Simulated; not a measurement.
Relaxed structure of CF4 on the (110) surface of ZnS, one molecule per 40.9 Å² (the molecule's atoms stand last):

```yaml
crystal:
  lattice:
    - [7.60169, 0.00000, 0.00000]
    - [0.00000, 5.37521, 0.00000]
    - [0.00000, 0.00000, 25.45637]
  atoms:
    - { symbol: Zn, position: [0.25000, 0.50000, 0.31426] }
    - { symbol: Zn, position: [0.75000, 0.50000, 0.31426] }
    - { symbol: S, position: [0.50000, 0.25000, 0.31426] }
    - { symbol: S, position: [0.00000, 0.25000, 0.31426] }
    - { symbol: Zn, position: [0.50000, 0.00000, 0.38892] }
    - { symbol: Zn, position: [0.00000, 0.00000, 0.38892] }
    - { symbol: S, position: [0.75000, 0.75000, 0.38892] }
    - { symbol: S, position: [0.25000, 0.75000, 0.38892] }
    - { symbol: Zn, position: [0.74995, 0.50141, 0.46668] }
    - { symbol: Zn, position: [0.24963, 0.50285, 0.46696] }
    - { symbol: S, position: [0.00008, 0.25231, 0.46399] }
    - { symbol: S, position: [0.49950, 0.25265, 0.46402] }
    - { symbol: Zn, position: [0.00000, 0.93504, 0.52297] }
    - { symbol: Zn, position: [0.49900, 0.93482, 0.52276] }
    - { symbol: S, position: [0.24967, 0.73107, 0.54449] }
    - { symbol: S, position: [0.74933, 0.73176, 0.54370] }
    - { symbol: F, position: [0.97086, 0.25923, 0.61598] }
    - { symbol: C, position: [0.85371, 0.26921, 0.65547] }
    - { symbol: F, position: [0.86393, 0.49091, 0.67873] }
    - { symbol: F, position: [0.69183, 0.23495, 0.63643] }
    - { symbol: F, position: [0.89064, 0.09030, 0.69017] }
```

Computed with DFT PBE+D3(BJ), scalar-relativistic, plane waves, PAW. Plane waves to 420 eV, a k mesh through Γ of 2×3×1 on the computed 21-atom cell and Gaussian smearing (0.05 eV); no spin polarisation. The cell repeats along c with a dipole correction in the vacuum.

The slab and the molecular layer are also computed alone at these places.

(1) How does the adsorption energy per molecule split into interaction and deformation?

(2) How much charge moves across the plane at z = 14.77 Å, midway between slab and molecule?

(3) How does the density difference (whole less rigid parts, positive where electrons gather), summed over the plane, run along c?

## Answers

(1) E_ads = -0.189 eV: interaction of the rigid parts -0.177 eV, deformation of the slab +0.003 eV, deformation of the molecule with its lateral interactions -0.015 eV.

(2) No net charge (under 0.01 e); half the integral of |Δρ| is 0.04 e.

(3) (z (Å), Δρ (e/Å)): (6.08, 0.000), (6.22, 0.000), (6.51, 0.000), (6.65, 0.000), (6.93, 0.000), (7.07, 0.000), (7.35, 0.000), (7.50, 0.000), (7.64, 0.000), (7.92, 0.000), (8.06, 0.000), (8.34, 0.000), (8.49, 0.000), (8.63, 0.000), (8.91, 0.000), (9.05, 0.000), (9.33, 0.000), (9.48, 0.000), (9.76, 0.000), (9.90, 0.000), (10.04, 0.000), (10.32, 0.000), (10.47, 0.000), (10.75, 0.001), (10.89, 0.001), (11.17, 0.001), (11.31, 0.001), (11.46, 0.000), (11.74, -0.001), (11.88, -0.001), (12.16, 0.001), (12.30, 0.001), (12.45, 0.001), (12.73, 0.001), (12.87, 0.000), (13.15, 0.001), (13.29, 0.001), (13.58, 0.001), (13.72, -0.001), (13.86, -0.002), (14.14, 0.000), (14.28, 0.004), (14.57, 0.012), (14.71, 0.015), (14.85, 0.018), (15.13, 0.017), (15.27, 0.012), (15.56, 0.001), (15.70, 0.000), (15.98, -0.008), (16.12, -0.013), (16.26, -0.015), (16.55, -0.013), (16.69, -0.009), (16.97, -0.003), (17.11, -0.004), (17.40, -0.004), (17.54, -0.003), (17.68, -0.002), (17.96, -0.003), (18.10, -0.003), (18.39, -0.002), (18.53, -0.001), (18.67, -0.001), (18.95, 0.000), (19.09, 0.000), (19.38, 0.000), (19.52, 0.000), (19.80, 0.000), (19.94, 0.000)

Wall-clock times, where recorded: PBE+D3(BJ) cell relaxation (2 atoms), 3.5 s; PBE+D3(BJ) single point (3 runs, 5 to 21 atoms), 1.8 to 10 s each; PBE+D3(BJ) relaxation (5 runs, 5 to 21 atoms), 12 s to 4.1 min each. They ran on 4 threads of various Arm Neoverse and Intel Xeon processors. Launch command of the longest: `dft run input.yaml --threads 4 --pin off --max-ram 10240MiB --backend cpu --events-out ev --progress --plain --runs-dir out`. Each time covers all that its run computed. The hosts were shared with other jobs. The program was a development build.
